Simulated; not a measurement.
**KBaYSi2O7: field gradients at two levels of theory**

Cell: a Materials Project structure (computed, not necessarily an observed phase).

Space group P2_1/c (No. 14); a = 9.8855, b = 5.7873, c = 14.4049 Å, β = 117.00°.

| site | Wyckoff | site symmetry | x | y | z |
| --- | --- | --- | --- | --- | --- |
| K | 4e | 1 | 0.9935 | 0.7639 | 0.3617 |
| Ba | 4e | 1 | 0.4651 | 0.2690 | 0.3283 |
| Y | 4e | 1 | 0.2605 | 0.2405 | 0.0212 |
| Si13 | 4e | 1 | 0.6735 | 0.2283 | 0.6214 |
| Si14 | 4e | 1 | 0.1711 | 0.7450 | 0.6461 |
| O21 | 4e | 1 | 0.7419 | 0.9993 | 0.8491 |
| O22 | 4e | 1 | 0.5196 | 0.2423 | 0.6380 |
| O23 | 4e | 1 | 0.2989 | 0.4650 | 0.9079 |
| O24 | 4e | 1 | 0.9912 | 0.7603 | 0.0645 |
| O28 | 4e | 1 | 0.1781 | 0.7969 | 0.7637 |
| O29 | 4e | 1 | 0.3232 | 0.5805 | 0.4606 |
| O35 | 4e | 1 | 0.7365 | 0.4616 | 0.8731 |

One atom of each set is listed.

First run. The numbers come from a DFT calculation (PBE, plane waves and PAW, scalar-relativistic, 420 eV cutoff, Γ-centred 3×4×2 k-points, Fermi–Dirac smearing 0.02 eV).

```tsv
site	V_zz (10²¹ V/m²)	η
K	-1.76	0.81
Ba	-6.69	0.30
Y	-1.99	0.65
Si13	2.48	0.18
Si14	2.53	0.36
O21	4.89	0.06
O22	4.67	0.18
O23	4.54	0.10
O24	4.83	0.16
O28	7.03	0.51
O29	4.63	0.10
O35	4.59	0.06
```

Second run. The same atoms and settings, except that the gradients are read without the response of the frozen cores to their surroundings (frozen_core: stored), which the first run includes.

(1) What does the second run give?

Results:

(1) 

| site | V_zz | η | change of V_zz |
| --- | --- | --- | --- |
| K | -1.73 | 0.81 | +0.03 |
| Ba | -6.56 | 0.30 | +0.13 |
| Y | -1.94 | 0.64 | +0.05 |
| Si13 | 2.31 | 0.18 | -0.17 |
| Si14 | 2.35 | 0.36 | -0.18 |
| O21 | 5.04 | 0.06 | +0.15 |
| O22 | 4.82 | 0.18 | +0.15 |
| O23 | 4.70 | 0.10 | +0.16 |
| O24 | 5.00 | 0.16 | +0.17 |
| O28 | 7.24 | 0.51 | +0.21 |
| O29 | 4.80 | 0.10 | +0.17 |
| O35 | 4.75 | 0.06 | +0.16 |

The largest change of V_zz is on O28, from 7.03 to 7.24. In per cent, |V_zz| changes by -2 on K, -2 on Ba, -3 on Y, -7 on Si, +3 to +4 on O (all sites that start above 0.5).

Without spin–orbit coupling (the program notes it for Ba and Y) the gradients can shift by some per cent, and by up to a factor of two, as the program warns.

Of two timed runs behind this (inputs of 48 atoms), the shorter took 2.2 min of wall time and the longer 2.3 min, on one thread of Intel Xeon 6975P-C (Granite Rapids). Launch command: `dft run input.yaml --threads 1 --pin off --max-ram 3072MiB --backend cpu --events-out ev --progress --plain --runs-dir out`. The hosts were shared, and the program was a development build.
